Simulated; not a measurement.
**Cu2Se (Berzelianite): how the settings move a single-point run**

How sensitive is a single-point run of Cu2Se (Berzelianite) to its settings? A reference run comes first, then six runs with altered input.

Computed with an electronic-structure code (reference: DFT, r2SCAN, plane waves, PAW, unless a step's input says otherwise).

1 further run of the same task is left out (for a known fault of the program).

## Step 1: The starting structure

Symmetry: F-43m, No. 216, cubic system. Conventional cell: a = 5.739 Å, b = 5.739 Å, c = 5.739 Å, α = 90.00°, β = 90.00°, γ = 90.00°. Cu (site symmetry -43m) is surrounded by 4 Cu at 2.49 Å and 4 Se at 2.49 Å. Cu (site symmetry -43m) has 4 Cu at 2.49 Å and 6 Se at 2.87 Å as nearest neighbours. Se (site symmetry -43m) has 10 Cu at 2.49 to 2.87 Å as nearest neighbours.

Structure file:

```xyz
3
Lattice="0.0000 2.8697 2.8697 2.8697 0.0000 2.8697 2.8697 2.8697 0.0000" Properties=species:S:1:pos:R:3 pbc="T T T"
Cu    1.4348    1.4348    1.4348
Cu    2.8697    2.8697    2.8697
Se    0.0000    0.0000    0.0000
```

## Step 2: The reference run

The input, input.yaml:

```yaml
crystal:
  lattice:
    - [0.0, 2.8696595416, 2.8696595416]
    - [2.8696595416, 0.0, 2.8696595416]
    - [2.8696595416, 2.8696595416, 0.0]
  atoms:
    - { symbol: Cu, position: [0.25, 0.25, 0.25] }
    - { symbol: Cu, position: [0.5, 0.5, 0.5] }
    - { symbol: Se, position: [0.0, 0.0, 0.0] }
kpoints:
  mp_grid: { grid: [6, 6, 6] }
hamiltonian:
  xc: r2scan
scf:
  occupations: { method: fermi_dirac, width: 0.02 }
  n_extra_bands: 4
output:
  forces: true
  stress: true
  eigenvalues: true
```

Launch:

```sh
$ dft run input.yaml --threads 4 --pin off --max-ram 3686MiB --backend cpu --events-out ev --progress --plain --runs-dir out
```

Standard output (excerpt; [...] marks lines left out):

```text
Warning: RAYON_NUM_THREADS=4 ignored (pool sized by the plan → 4); use --threads N
scf.n_extra_bands = 4 over 27 filled bands (N_el = 54.0): the run solves 31 bands
[...]
Pseudopotentials: kind: paw
Pseudopotential: Cu, paw, valence charge 19, recommended cutoff 500 eV (meta_gga), Cu.paw
Pseudopotential: Se, paw, valence charge 16, recommended cutoff 500 eV (meta_gga), Se.paw
Functional definition: r2SCAN
[...]
Crystal: 3 atoms, lattice volume = 47.263 Å³
Basis set: ecut = 500 eV, 1243 PW (Γ), exchange–correlation on 120×120×120 points (64 copies of the dense FFT grid, shifted against one another)
Bands: 31, of which v1, the nominal top of the filled ones, is band 27 counted from 1 (26 counted from 0)
Symmetry: 24 space group operations
Space group: F-43m (ITA 216), of the structure as read, at distance tolerance 3.6e-5 Å
k-points: 16 of 216 (time reversal used)
[...]
SCF iter   1: F=—  HF=-18740.654821 eV  |F-HF|=—  |Δ(HF+E_count)|=         —  Δρ=3.86e-2  dr2=4.01e-1  dr2_τ=2.01e-3  ethr=1.77e-3  ⟨swp⟩=5.2  Hψ=1755  notcnv=0
[...]
SCF iter   9: F=-18740.592741 eV  HF=-18740.592741 eV  |F-HF|=2.40e-9  |Δ(HF+E_count)|=   1.31e-8  Δρ=5.52e-6  dr2=9.26e-9  dr2_τ=1.05e-10  ethr=1.85e-10  ⟨swp⟩=4.7  Hψ=2046  notcnv=0
[...]
SCF converged after 9 iterations
Free energy (F): -18740.592741 eV
[...]
E sigma→0 (E₀):  -18740.592420 eV
Entropy (-TS):   -0.000642 eV (-0.214 meV/atom)
Fermi energy:    12.961219 eV
[...]
--- Forces (eV/Å), atoms counted from 1 ---
  atom   1  Cu     0.00000000    -0.00000000     0.00000000
  atom   2  Cu    -0.00000000     0.00000000     0.00000000
  atom   3  Se     0.00000000     0.00000000     0.00000000
[...]
--- Stress (GPa, compression-positive) ---
        0.053409      -0.000000      -0.000000
       -0.000000       0.053409       0.000000
       -0.000000       0.000000       0.053409
  P = ⅓ Tr σ = 0.0534 GPa (0.534 kbar)
--- Band table (eV; the first three rows and the last of 16) ---
[...]
```

Run time: 3.5 s. Hardware: 4 threads of an Arm CPU, shared host; peak memory 0.44 GiB.

## Step 3: Changed: mp_grid.grid [3, 3, 3]

Edit input.yaml of step 2 so:

```diff
@@ -10,3 +10,3 @@
 kpoints:
-  mp_grid: { grid: [6, 6, 6] }
+  mp_grid: { grid: [3, 3, 3] }
 hamiltonian:
```

Launch:

```sh
$ dft run input.yaml --threads 4 --pin off --max-ram 3686MiB --backend cpu --events-out ev --progress --plain --runs-dir out
```

Standard output (excerpt; [...] marks lines left out):

```text
Warning: RAYON_NUM_THREADS=4 ignored (pool sized by the plan → 4); use --threads N
scf.n_extra_bands = 4 over 27 filled bands (N_el = 54.0): the run solves 31 bands
[...]
[... 4 set-up lines as earlier in the session ...]
[...]
Crystal: 3 atoms, lattice volume = 47.263 Å³
Basis set: ecut = 500 eV, 1243 PW (Γ), exchange–correlation on 120×120×120 points (64 copies of the dense FFT grid, shifted against one another)
Bands: 31, of which v1, the nominal top of the filled ones, is band 27 counted from 1 (26 counted from 0)
[... 2 set-up lines as earlier in the session ...]
k-points: 4 of 27 (time reversal used)
[...]
SCF iter   1: F=—  HF=-18740.304497 eV  |F-HF|=—  |Δ(HF+E_count)|=         —  Δρ=3.67e-2  dr2=3.55e-1  dr2_τ=3.56e-3  ethr=1.77e-3  ⟨swp⟩=5.5  Hψ=446  notcnv=0
[...]
SCF iter  11: F=-18740.254811 eV  HF=-18740.254811 eV  |F-HF|=9.80e-8  |Δ(HF+E_count)|=   3.93e-7  Δρ=1.78e-5  dr2=9.25e-8  dr2_τ=1.38e-9  ethr=1.85e-10  ⟨swp⟩=3.2  Hψ=525  notcnv=0
[...]
SCF converged after 11 iterations
Free energy (F): -18740.254811 eV
[...]
E sigma→0 (E₀):  -18740.251914 eV
Entropy (-TS):   -0.005794 eV (-1.931 meV/atom)
Fermi energy:    12.832254 eV
[...]
--- Forces (eV/Å), atoms counted from 1 ---
  atom   1  Cu     0.00000000    -0.00000000    -0.00000000
  atom   2  Cu    -0.00000000     0.00000000    -0.00000000
  atom   3  Se     0.00000000    -0.00000000    -0.00000000
[...]
--- Stress (GPa, compression-positive) ---
        1.714317       0.000000      -0.000000
        0.000000       1.714317       0.000000
       -0.000000       0.000000       1.714317
  P = ⅓ Tr σ = 1.7143 GPa (17.143 kbar)
--- Band table (eV) ---
[...]
```

It took 1.9 s on 4 threads of an Arm CPU, shared host; peak memory 0.43 GiB.

Changing the k-point mesh moves the energy by +112.6 meV/atom, and the pressure goes from 0.1 to 1.7 GPa. The energy is not variational in the mesh, so the sign tells nothing. Cost: 11 SCF cycles against 9, 1.9 s against 3.5 s.

## Step 4: Changing settings: xc_grid 3

Edit input.yaml of step 2 so:

```diff
@@ -20 +20,3 @@
   eigenvalues: true
+basis:
+  xc_grid: 3
```

Launch:

```sh
$ dft run input.yaml --threads 4 --pin off --max-ram 3686MiB --backend cpu --events-out ev --progress --plain --runs-dir out
```

Standard output (excerpt; [...] marks lines left out):

```text
Warning: RAYON_NUM_THREADS=4 ignored (pool sized by the plan → 4); use --threads N
scf.n_extra_bands = 4 over 27 filled bands (N_el = 54.0): the run solves 31 bands
[...]
[... 4 set-up lines as earlier in the session ...]
[...]
Crystal: 3 atoms, lattice volume = 47.263 Å³
Basis set: ecut = 500 eV, 1243 PW (Γ), exchange–correlation on 90×90×90 points (27 copies of the dense FFT grid, shifted against one another)
Bands: 31, of which v1, the nominal top of the filled ones, is band 27 counted from 1 (26 counted from 0)
[... 2 set-up lines as earlier in the session ...]
k-points: 16 of 216 (time reversal used)
[...]
SCF iter   1: F=—  HF=-18740.654810 eV  |F-HF|=—  |Δ(HF+E_count)|=         —  Δρ=3.86e-2  dr2=4.01e-1  dr2_τ=2.01e-3  ethr=1.77e-3  ⟨swp⟩=5.2  Hψ=1755  notcnv=0
[...]
SCF iter   9: F=-18740.592733 eV  HF=-18740.592733 eV  |F-HF|=2.40e-9  |Δ(HF+E_count)|=   1.31e-8  Δρ=5.52e-6  dr2=9.27e-9  dr2_τ=1.05e-10  ethr=1.85e-10  ⟨swp⟩=4.7  Hψ=2046  notcnv=0
[...]
SCF converged after 9 iterations
Free energy (F): -18740.592733 eV
[...]
E sigma→0 (E₀):  -18740.592412 eV
Entropy (-TS):   -0.000642 eV (-0.214 meV/atom)
Fermi energy:    12.961219 eV
[...]
--- Forces (eV/Å), atoms counted from 1 ---
  atom   1  Cu    -0.00000000    -0.00000000     0.00000000
  atom   2  Cu    -0.00000000     0.00000000     0.00000000
  atom   3  Se     0.00000000     0.00000000    -0.00000000
[...]
--- Stress (GPa, compression-positive) ---
        0.053415       0.000000      -0.000000
       -0.000000       0.053415       0.000000
       -0.000000       0.000000       0.053415
  P = ⅓ Tr σ = 0.0534 GPa (0.534 kbar)
--- Band table (eV; the first three rows and the last of 16) ---
[...]
```

Wall time 3.4 s (4 threads of an Arm CPU, shared host); peak memory 0.39 GiB.

Changing the numerical grids leaves the energy as it was (0.0 meV/atom).

## Step 5: Changing settings: symmetry.detect false

Edit input.yaml of step 2 so:

```diff
@@ -9,2 +9,3 @@
     - { symbol: Se, position: [0.0, 0.0, 0.0] }
+  symmetry: { detect: false }
 kpoints:
```

Launch:

```sh
$ dft run input.yaml --threads 4 --pin off --max-ram 3686MiB --backend cpu --events-out ev --progress --plain --runs-dir out
```

Standard output (excerpt; [...] marks lines left out):

```text
Warning: RAYON_NUM_THREADS=4 ignored (pool sized by the plan → 4); use --threads N
scf.n_extra_bands = 4 over 27 filled bands (N_el = 54.0): the run solves 31 bands
[...]
[... 4 set-up lines as earlier in the session ...]
[...]
Crystal: 3 atoms, lattice volume = 47.263 Å³
Basis set: ecut = 500 eV, 1243 PW (Γ), exchange–correlation on 120×120×120 points (64 copies of the dense FFT grid, shifted against one another)
Bands: 31, of which v1, the nominal top of the filled ones, is band 27 counted from 1 (26 counted from 0)
Symmetry: 1 space group operations
k-points: 112 of 216 (time reversal used)
[...]
SCF iter   1: F=—  HF=-18740.654812 eV  |F-HF|=—  |Δ(HF+E_count)|=         —  Δρ=3.86e-2  dr2=4.01e-1  dr2_τ=2.01e-3  ethr=1.77e-3  ⟨swp⟩=5.2  Hψ=12214  notcnv=0
[...]
SCF iter   9: F=-18740.592741 eV  HF=-18740.592741 eV  |F-HF|=2.49e-9  |Δ(HF+E_count)|=   1.31e-8  Δρ=5.55e-6  dr2=9.35e-9  dr2_τ=1.04e-10  ethr=1.85e-10  ⟨swp⟩=4.6  Hψ=14136  notcnv=0
[...]
SCF converged after 9 iterations
Free energy (F): -18740.592741 eV
[...]
E sigma→0 (E₀):  -18740.592420 eV
Entropy (-TS):   -0.000642 eV (-0.214 meV/atom)
Fermi energy:    12.961218 eV
[...]
--- Forces (eV/Å), atoms counted from 1 ---
  atom   1  Cu    -0.00000004    -0.00000004    -0.00000004
  atom   2  Cu     0.00000013     0.00000008     0.00000007
  atom   3  Se     0.00000034     0.00000021     0.00000027
[...]
--- Stress (GPa, compression-positive) ---
        0.053411       0.000000       0.000000
        0.000000       0.053411       0.000001
        0.000000       0.000001       0.053411
  P = ⅓ Tr σ = 0.0534 GPa (0.534 kbar)
--- Band table (eV; the first three rows and the last of 112) ---
[...]
```

It took 19 s on 4 threads of an Arm CPU, shared host; peak memory 0.55 GiB.

Energy and cycle count are those of the reference, so the change (use of symmetry) left the result and the number of cycles as they were. Cost: 19 s against 3.5 s.

## Step 6: Variant: occupations.method methfessel_paxton, occupations.width 0.2

Edit input.yaml of step 2 so:

```diff
@@ -14,3 +14,3 @@
 scf:
-  occupations: { method: fermi_dirac, width: 0.02 }
+  occupations: { method: methfessel_paxton, width: 0.2 }
   n_extra_bands: 4
```

Launch:

```sh
$ dft run input.yaml --threads 4 --pin off --max-ram 3686MiB --backend cpu --events-out ev --progress --plain --runs-dir out
```

Standard output (excerpt; [...] marks lines left out):

```text
Warning: RAYON_NUM_THREADS=4 ignored (pool sized by the plan → 4); use --threads N
scf.n_extra_bands = 4 over 27 filled bands (N_el = 54.0): the run solves 31 bands
[...]
[... 4 set-up lines as earlier in the session ...]
[...]
Crystal: 3 atoms, lattice volume = 47.263 Å³
Basis set: ecut = 500 eV, 1243 PW (Γ), exchange–correlation on 120×120×120 points (64 copies of the dense FFT grid, shifted against one another)
Bands: 31, of which v1, the nominal top of the filled ones, is band 27 counted from 1 (26 counted from 0)
[... 2 set-up lines as earlier in the session ...]
k-points: 16 of 216 (time reversal used)
[...]
SCF converged after 8 iterations
Stability not checked: this state was not tested for a lower state beside it, because cold or Methfessel-Paxton smearing, or corrected tetrahedra, fill the levels in a way that the test cannot read (fill_not_monotonic; see scf.lower_state_search)
Free energy (F): -18740.590778 eV
[...]
E sigma→0 (E₀):  -18740.591814 eV
Entropy (-TS):   0.004146 eV (1.382 meV/atom)
Fermi energy:    12.984052 eV
[...]
--- Forces (eV/Å), atoms counted from 1 ---
  atom   1  Cu     0.00000000    -0.00000000     0.00000000
  atom   2  Cu    -0.00000000     0.00000000     0.00000000
  atom   3  Se     0.00000000     0.00000000    -0.00000000
[...]
--- Stress (GPa, compression-positive) ---
        0.035228       0.000000      -0.000000
       -0.000000       0.035228       0.000000
       -0.000000       0.000000       0.035228
  P = ⅓ Tr σ = 0.0352 GPa (0.352 kbar)
--- Band table (eV; the first three rows and the last of 16) ---
[...]
```

Wall time 3.3 s (4 threads of an Arm CPU, shared host); peak memory 0.44 GiB.

Changing the smearing hardly moves the energy: +0.2 meV/atom. Cost: 8 SCF cycles against 9.

## Step 7: Changed: n_extra_bands 1

Edit input.yaml of step 2 so:

```diff
@@ -15,3 +15,3 @@
   occupations: { method: fermi_dirac, width: 0.02 }
-  n_extra_bands: 4
+  n_extra_bands: 1
 output:
```

Launch:

```sh
$ dft run input.yaml --threads 4 --pin off --max-ram 3686MiB --backend cpu --events-out ev --progress --plain --runs-dir out
```

Standard output (excerpt; [...] marks lines left out):

```text
Warning: RAYON_NUM_THREADS=4 ignored (pool sized by the plan → 4); use --threads N
scf.n_extra_bands = 1 over 27 filled bands (N_el = 54.0): the run solves 28 bands
[...]
[... 4 set-up lines as earlier in the session ...]
[...]
Crystal: 3 atoms, lattice volume = 47.263 Å³
Basis set: ecut = 500 eV, 1243 PW (Γ), exchange–correlation on 120×120×120 points (64 copies of the dense FFT grid, shifted against one another)
Bands: 28, of which v1, the nominal top of the filled ones, is band 27 counted from 1 (26 counted from 0)
[... 2 set-up lines as earlier in the session ...]
k-points: 16 of 216 (time reversal used)
[...]
SCF iter   1: F=—  HF=-18740.654894 eV  |F-HF|=—  |Δ(HF+E_count)|=         —  Δρ=3.85e-2  dr2=3.99e-1  dr2_τ=2.00e-3  ethr=1.77e-3  ⟨swp⟩=4.9  Hψ=1484  notcnv=0
[...]
SCF iter   9: F=-18740.592741 eV  HF=-18740.592741 eV  |F-HF|=1.84e-9  |Δ(HF+E_count)|=   2.10e-9  Δρ=5.01e-6  dr2=7.87e-9  dr2_τ=8.19e-11  ethr=1.85e-10  ⟨swp⟩=4.4  Hψ=1873  notcnv=0
[...]
SCF converged after 9 iterations
Free energy (F): -18740.592741 eV
[...]
E sigma→0 (E₀):  -18740.592420 eV
Entropy (-TS):   -0.000642 eV (-0.214 meV/atom)
Fermi energy:    12.961223 eV
[...]
--- Forces (eV/Å), atoms counted from 1 ---
  atom   1  Cu     0.00000000    -0.00000000     0.00000000
  atom   2  Cu    -0.00000000     0.00000000     0.00000000
  atom   3  Se     0.00000000     0.00000000    -0.00000000
[...]
--- Stress (GPa, compression-positive) ---
        0.053389      -0.000000      -0.000000
        0.000000       0.053389       0.000000
       -0.000000       0.000000       0.053389
  P = ⅓ Tr σ = 0.0534 GPa (0.534 kbar)
--- Band table (eV; the first three rows and the last of 16) ---
[...]
```

Wall time 3.8 s (4 threads of an Arm CPU, shared host); peak memory 0.45 GiB.

Energy and cycle count are those of the reference, so the change (band count) left the result and the number of cycles as they were.

## Step 8: Changed: preconditioner kerker

Edit input.yaml of step 2 so:

```diff
@@ -16,2 +16,3 @@
   n_extra_bands: 4
+  mixing: { preconditioner: kerker }
 output:
```

Launch:

```sh
$ dft run input.yaml --threads 4 --pin off --max-ram 3686MiB --backend cpu --events-out ev --progress --plain --runs-dir out
```

Standard output (excerpt; [...] marks lines left out):

```text
Warning: RAYON_NUM_THREADS=4 ignored (pool sized by the plan → 4); use --threads N
scf.n_extra_bands = 4 over 27 filled bands (N_el = 54.0): the run solves 31 bands
[...]
[... 4 set-up lines as earlier in the session ...]
[...]
Crystal: 3 atoms, lattice volume = 47.263 Å³
Basis set: ecut = 500 eV, 1243 PW (Γ), exchange–correlation on 120×120×120 points (64 copies of the dense FFT grid, shifted against one another)
Bands: 31, of which v1, the nominal top of the filled ones, is band 27 counted from 1 (26 counted from 0)
[... 2 set-up lines as earlier in the session ...]
k-points: 16 of 216 (time reversal used)
[...]
SCF iter   1: F=—  HF=-18740.654821 eV  |F-HF|=—  |Δ(HF+E_count)|=         —  Δρ=3.86e-2  dr2=4.01e-1  dr2_τ=2.01e-3  ethr=1.77e-3  ⟨swp⟩=5.2  Hψ=1755  notcnv=0
[...]
SCF iter  11: F=-18740.592741 eV  HF=-18740.592741 eV  |F-HF|=1.60e-8  |Δ(HF+E_count)|=   9.93e-9  Δρ=7.67e-6  dr2=2.15e-8  dr2_τ=5.95e-11  ethr=1.85e-10  ⟨swp⟩=4.0  Hψ=1659  notcnv=0
[...]
SCF converged after 11 iterations
Free energy (F): -18740.592741 eV
[...]
E sigma→0 (E₀):  -18740.592420 eV
Entropy (-TS):   -0.000642 eV (-0.214 meV/atom)
Fermi energy:    12.961252 eV
[...]
--- Forces (eV/Å), atoms counted from 1 ---
  atom   1  Cu     0.00000000    -0.00000000     0.00000000
  atom   2  Cu    -0.00000000     0.00000000    -0.00000000
  atom   3  Se     0.00000000     0.00000000     0.00000000
[...]
--- Stress (GPa, compression-positive) ---
        0.053143      -0.000000      -0.000000
        0.000000       0.053143       0.000000
       -0.000000       0.000000       0.053143
  P = ⅓ Tr σ = 0.0531 GPa (0.531 kbar)
--- Band table (eV; the first three rows and the last of 16) ---
[...]
```

Wall time 3.9 s (4 threads of an Arm CPU, shared host); peak memory 0.45 GiB.

The changed mixing doesn't alter the result here (within 0.5 meV/atom). Cost: 11 SCF cycles against 9.

## Step 9: Comparison

| run | ending | energy change | pressure (GPa) | gap (eV) | force (eV/Å) | cycles | time |
| --- | --- | --- | --- | --- | --- | --- | --- |
| reference | converged | 0 | 0.1 | 0.00 | 0.00 | 9 | 3.5 s |
| 1: mp_grid.grid [3, 3, 3] | converged | +112.6 meV/atom | 1.7 | 0.00 | 0.00 | 11 | 1.9 s |
| 2: xc_grid 3 | converged | 0.0 meV/atom | 0.1 | 0.00 | 0.00 | 9 | 3.4 s |
| 3: symmetry.detect false | converged | 0.0 meV/atom | 0.1 | 0.00 | 0.00 | 9 | 19 s |
| 4: occupations.method methfessel_paxton, occupations.width 0.2 | converged | +0.2 meV/atom (σ→0) | 0.0 | 0.00 | 0.00 | 8 | 3.3 s |
| 5: n_extra_bands 1 | converged | 0.0 meV/atom | 0.1 | 0.00 | 0.00 | 9 | 3.8 s |
| 6: preconditioner kerker | converged | 0.0 meV/atom | 0.1 | 0.00 | 0.00 | 11 | 3.9 s |

Residual by cycle in the longest SCF loop of each run; runs are numbered as in the table. The quantity is the density residual dr2, in eV.

| cycle | reference | run 1 | run 2 | run 3 | run 4 | run 5 | run 6 |
| --- | --- | --- | --- | --- | --- | --- | --- |
| 1 | 0.401 | 0.355 | 0.401 | 0.401 | 0.402 | 0.399 | 0.401 |
| 2 | 0.49 | 0.262 | 0.49 | 0.49 | 0.494 | 0.483 | 0.0243 |
| 3 | 0.00419 | 0.0381 | 0.00419 | 0.00419 | 0.00397 | 0.00441 | 0.0333 |
| 4 | 0.0144 | 0.025 | 0.0144 | 0.0143 | 0.00893 | 0.0147 | 0.00472 |
| 5 | 0.00182 | 0.00564 | 0.00182 | 0.00183 | 0.0015 | 0.00171 | 8.4e-4 |
| 6 | 7.9e-5 | 0.00186 | 7.9e-5 | 8.0e-5 | 4.4e-5 | 7.2e-5 | 2.5e-4 |
| 7 | 1.3e-5 | 6.0e-4 | 1.3e-5 | 1.3e-5 | 6.6e-7 | 1.1e-5 | 9.3e-5 |
| 8 | 4.8e-7 | 2.3e-4 | 4.8e-7 | 4.7e-7 | 5.3e-8 | 3.6e-7 | 5.4e-6 |
| 9 | 9.3e-9 | 5.7e-6 | 9.3e-9 | 9.3e-9 | - | 7.9e-9 | 1.4e-6 |
| 10 | - | 8.4e-7 | - | - | - | - | 1.2e-7 |
| 11 | - | 9.3e-8 | - | - | - | - | 2.2e-8 |

Of the variants the dearest is «symmetry.detect false» (19 s), the cheapest «mp_grid.grid [3, 3, 3]» (1.9 s), on a shared host.
